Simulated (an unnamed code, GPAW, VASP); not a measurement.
SiC: programs and potentials compared

```
Si C
1.0
     0.00000    2.17900    2.17900
     2.17900    0.00000    2.17900
     2.17900    2.17900    0.00000
Si C
1 1
Direct
  0.00000 0.00000 0.00000
  0.75000 0.75000 0.75000
```

Alike in all runs: task single point; functional PBE; k mesh 10 × 10 × 10; occupations gaussian, width 0.015 eV; no spin polarisation; no spin-orbit coupling. Pressure is positive in compression and, in plane waves, holds the error of the finite cutoff.

| program and potentials | plane-wave cutoff (eV) | notes | band gap (eV) | pressure (GPa) |
| --- | --- | --- | --- | --- |
| GPAW, GPAW PAW data sets (gpaw-data 1.2.1) | 800 | - | 1.35 | 4.51 |
| unnamed code, all-electron LAPW, scalar-relativistic | - | - | 1.36 | 3.28 |
| VASP, PBE PAW files C, Si, 520 eV | 520 | - | 1.36 | 3.21 |

The band gap spans 1.35 (GPAW, GPAW PAW data sets (gpaw-data 1.2.1)) to 1.36 eV (unnamed code, all-electron LAPW, scalar-relativistic), with all-electron results at 1.36. The pressure spans 3.21 (VASP, PBE PAW files C, Si, 520 eV) to 4.51 GPa (GPAW, GPAW PAW data sets (gpaw-data 1.2.1)), with all-electron results at 3.28. The gap is indirect and read on the mesh alone.

The functional is the same throughout but for its coding, so the spread measures potentials, basis and numerics; runs on potential files found faulty are left out.

The three runs agree almost completely on the gap but not on the pressure, where GPAW gives 4.51 GPa against 3.28 GPa for the all-electron calculation and VASP stays close to the latter. The gap is a difference between valence and conduction states, so errors common to both largely cancel. Pressure follows the volume derivative of the total energy and is more sensitive to small differences in the potentials or basis. The GPAW offset may come from its data sets or from residual basis error, which a single cutoff cannot separate.

All runs find the cell under compression, which suggests that PBE favours a slightly larger volume, in line with its usual underbinding of covalent semiconductors. The common gap lies well below the measured value for cubic SiC, mainly because a semilocal Kohn–Sham gap lacks the derivative discontinuity of the exchange-correlation potential. Agreement between the programs therefore supports the numerical reliability of the PBE gap, not its accuracy as a quasiparticle gap.

Time and hardware:

- GPAW: on 1 thread of an Arm Neoverse V1, started by `OMP_NUM_THREADS=1 python run.py`.
- unnamed code: 7.9 s of wall time on 1 thread of an Arm Neoverse V1, started by `dft run input.yaml --threads 1 --pin off --max-ram 3072MiB --backend cpu --events-out ev --progress --plain --runs-dir out`.
- VASP: on 1 core of an Intel Xeon Platinum 8259CL (Skylake/Cascade Lake), started by `mpirun -np 1 vasp_std > vasp.out`.

Each time is that of a single run on a shared host, so it is rough. A time includes anything else that the run computed. The unnamed code was a development build.
